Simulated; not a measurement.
A calculation with the program of MgTe (native input, structure typed inline):

The input input.yaml:

```yaml
crystal:
  lattice:
    - [4.57073657, 0.0, 0.0]
    - [2.285368285, 3.9583739836, 0.0]
    - [2.285368285, 1.3194579945, 3.7319907817]
  atoms:
    - { symbol: Te, position: [0.25, 0.25, 0.25] }
    - { symbol: Mg, position: [0.0, 0.0, 0.0] }
hamiltonian:
  xc: { exchange: pbe, correlation: none }
  pseudopotentials: { kind: paw }
kpoints:
  mp_grid: { grid: [7, 7, 7] }
scf:
  occupations: { method: fixed }
output:
  forces: true
  stress: true
relax:
  f_tol: 0.01
  max_steps: 40
  cell: { stress_tol: 0.05 }
```

Potentials or basis: built-in PAW.

Run with:

```bash
$ dft run input.yaml --threads 2 --pin off --max-ram 5120MiB --backend cpu --events-out ev --progress --plain --runs-dir out
```

The cell comes from a database or a generator and needn't be the stable form of this composition.

Write the same calculation in another form: ASE script, structure from a P1 CIF.

As run:

The input run.py:

```python
import json

import ase.io
import numpy as np

import dft as az

atoms = ase.io.read("MgTe.cif")
atoms.info.pop("occupancy", None)

calculation = (
    az.Crystal.from_ase(atoms)
    .calculation()
    .kpoints(7, 7, 7)
    .functional(exchange="pbe", correlation="none")
    .pseudopotentials(kind="paw")
    .occupations(method="fixed")
    .relax(force_tolerance=0.01, max_steps=40, cell=True, stress_tolerance=0.05)
    .forces()
    .stress()
)
outcome = calculation.run(threads=2, events_out="events.jsonl")

report = outcome.report
for line in open("events.jsonl"):
    event = json.loads(line)
    if event["event"] == "scf_iter":
        d = event["data"]
        print(f"SCF {d['iter']:3d}  HF = {d['harris_foulkes_ev']:.6f} eV  dr2 = {d['dr2_ev']:.2e} eV")
    elif event["event"] in ("relax_step", "md_step"):
        d = event["data"]
        print(f"{event['event']} {d['step']:3d}  E = {d['lagrangian_ev']:.6f} eV")
np.set_printoptions(precision=5, suppress=True, linewidth=110)
print("converged:", report["converged"], "after", report["n_iterations"], "iterations")
print(f"free energy {report['free_energy_ev']:.6f} eV, Fermi level {report['fermi_energy_ev']:.4f} eV")
for key in ("band_edges_ev", "magnetization_mub", "site_moments_mub", "site_moments_nc_mub", "forces_ev_ang",
                "stress_gpa"):
    if report.get(key) is not None:
        print(key, np.array(report[key]), sep="\n")
```

Contents of MgTe.cif:

```cif
data_MgTe
_cell_length_a 4.57073657
_cell_length_b 4.57073657
_cell_length_c 4.57073657
_cell_angle_alpha 60.00000000
_cell_angle_beta 60.00000000
_cell_angle_gamma 60.00000000
_space_group_name_H-M_alt 'P1'
_space_group_name_Hall 'P 1'
_space_group_IT_number 1
loop_
_space_group_symop_operation_xyz
'x,y,z'
loop_
_atom_site_label
_atom_site_type_symbol
_atom_site_symmetry_multiplicity
_atom_site_Wyckoff_symbol
_atom_site_fract_x
_atom_site_fract_y
_atom_site_fract_z
_atom_site_occupancy
Te1 Te 1 a 0.2500000000 0.2500000000 0.2500000000 1
Mg1 Mg 1 a 0.0000000000 0.0000000000 0.0000000000 1
```

Potentials or basis: built-in PAW.

The run is started by

```bash
$ python run.py
```

Both were run:

|  | native input, structure typed inline | ASE script, structure from a P1 CIF |
| --- | --- | --- |
| Relaxed volume | 39.01 Å³/atom | 39.01 Å³/atom |
| Relaxed cell | a = 4.796 Å, b = 4.796 Å, c = 4.796 Å, α = 60.00°, β = 60.00°, γ = 60.00° | a = 4.796 Å, b = 4.796 Å, c = 4.796 Å, α = 60.00°, β = 60.00°, γ = 60.00° |
| Space group after relaxing (to 0.05 Å) | F-43m (No. 216) | F-43m (No. 216) |
| Energy gained by relaxing | 71.8 meV/atom | 71.8 meV/atom |
| Ionic steps | 4 | 4 |
| Pressure after relaxing | 0.0 GPa | 0.0 GPa |
| Band gap on the k mesh | 1.88 eV | 1.88 eV |

Keys that steer only the numerical path or the files written may differ.

Caveat: the potentials were made for another functional, which shifts forces and pressure; the volume moved by over 15 %; odd divisions of the mesh miss points on the zone boundary, where band edges often lie, so the gap on the mesh can be too wide; spin-orbit coupling is left out, which moves the levels of the heavy elements.

Run times: of two timed runs behind this (inputs of 2 atoms), the shorter needed 4.3 s of wall time and the longer 5.2 s, on 2 threads of Arm Neoverse V1. The hosts were shared, so the times are rough. The program was a development build.
